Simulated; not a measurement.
# InP: the change of pressure with volume per atom

Periodic Kohn-Sham DFT of a crystal at fixed atoms; pressure and stress are positive in compression; the energy is the free energy less that of spherical unpolarised free atoms; site moments are those in the method's own spheres, positive along +z. The results are calculated, by an electronic-structure code.

Cell of the first row (space group Fm-3m, No. 225):
```
cell vectors (Å)
   0.0000     2.7967     2.7967
   2.7967     0.0000     2.7967
   2.7967     2.7967     0.0000
atoms (fractions of the cell vectors)
In  0.00000  0.00000  0.00000
P   0.50000  0.50000  0.50000
```

Settings of every row: method all-electron PAW; functional PBEsol; relativity scalar; k mesh 11x11x11; filling fermi-dirac; smearing width 0.03 eV; nucleus gaussian.

Atom start moment: 0 on all atoms.

```
row  volume per atom (Å³)  pressure (GPa)
  1                21.875          -5.232
  2                21.887          -5.263
  3                 22.34          -6.385
  4                22.806          -7.359
  5                23.038          -7.807
  6                23.271          -8.227
  7                23.504               ?
  8                23.737          -8.984
  9                24.202          -9.638
 10                24.667           -10.2
```

Question: what pressure should row 7 give?

Worked fit of pressure. Take u = (V_r/V)^(2/3) − 1 with V_r = 23.038 Å³ an atom, which is twice the finite (Eulerian) strain; such expansions in the strain, on which the Birch-Murnaghan equation of state is built, carry the rest volume and the bulk modulus. The shown rows have u = 0.03514, 0.03476, 0.02072, 0.00677, 0, -0.00669, -0.01973, -0.03233, -0.04453. Least squares give pressure = −7.8094 + 64.559 × u + 246.02 × u² GPa; a straight line predicts inner rows, each left out in turn, worse (root mean square 0.16 against 0.0099 GPa). The rows lie off it by 0.005, 0.005, -0.019, 0.002, 0.002, 0.003, 0.003, 0.001, -0.004 (root mean square 0.0071 GPa). The withheld row has u = -0.01326, so the fit gives −7.8094 + 64.559 × (-0.01326) + 246.02 × (-0.01326)² = -8.622 GPa.

The calculation gave -8.619 GPa. The fit lies 0.003 GPa (0.06 % of the column's range) below it; its largest miss of a shown row is 0.019 GPa.

Timing: 10 timed runs behind this (inputs of 2 atoms) needed 5.5 to 9.6 s of wall time each (median 5.8 s), on one thread of Arm Neoverse V1. Launch command: `dft run input.yaml --threads 1 --pin off --max-ram 3072MiB --backend cpu --events-out ev --progress --plain --runs-dir out`. The hosts were shared, and the program was a development build.
